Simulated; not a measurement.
**ZrH: what symmetry allows forces and stress to be**

```xyz
2
Lattice="-1.6699 1.7561 2.3842 1.6699 -1.7561 2.3842 1.6699 1.7561 -2.3842" Properties=species:S:1:pos:R:3 pbc="T T T"
Zr    0.0000    0.0000   -0.1428
H     0.0000    1.7561    1.3349
```

All numbers below come from an electronic-structure code, DFT PBE, scalar-relativistic, plane waves, PAW.

Plane waves to 420 eV, a k mesh through Γ of 18×18×18 on the computed 2-atom cell and Gaussian smearing (0.10 eV); no spin polarisation.

This distorted cell has space group Imm2, with 4 operations.

**Question.** Without a calculation: in which directions can each atom feel a force?

**Answer.** A force must be left unchanged by every operation that keeps its atom in place, so it lies in the space that those operations leave fixed. Atoms that the group maps onto each other feel forces of one size.
```tsv
atom	site symmetry	operations at the site	equivalent to atom	allowed force (Cartesian)
Zr1	mm2	4	1	along (0.00, 0.00, 1.00)
H2	mm2	4	2	along (0.00, 0.00, 1.00)
```

That leaves 2 independent force components of 6, tied by 1 condition that the forces sum to zero, so 1 remains. A relaxation in this cell that keeps the symmetry moves the atoms in these directions alone.

**Question.** And the stress tensor?

**Answer.** It must be invariant under the point group, which leaves 3 independent components: yz, xz, xy vanish.

**Question.** Do the computed values obey this?

**Answer.** Yes. Forces (eV/Å):
```
Zr1  0.000  0.000  1.280
H2   0.000  0.000 -1.280
```

Stress (GPa, compression positive, xx yy zz yz xz xy): 11.69 -11.06 -3.30 0.00 0.00 0.00. The program imposes the same operations on density, forces and stress, so this confirms the analysis and is no independent test of the calculation.

Timing: the PBE single point behind this (2 atoms in its input) needed 22 s on one thread (processor not recorded). The program was a development build.
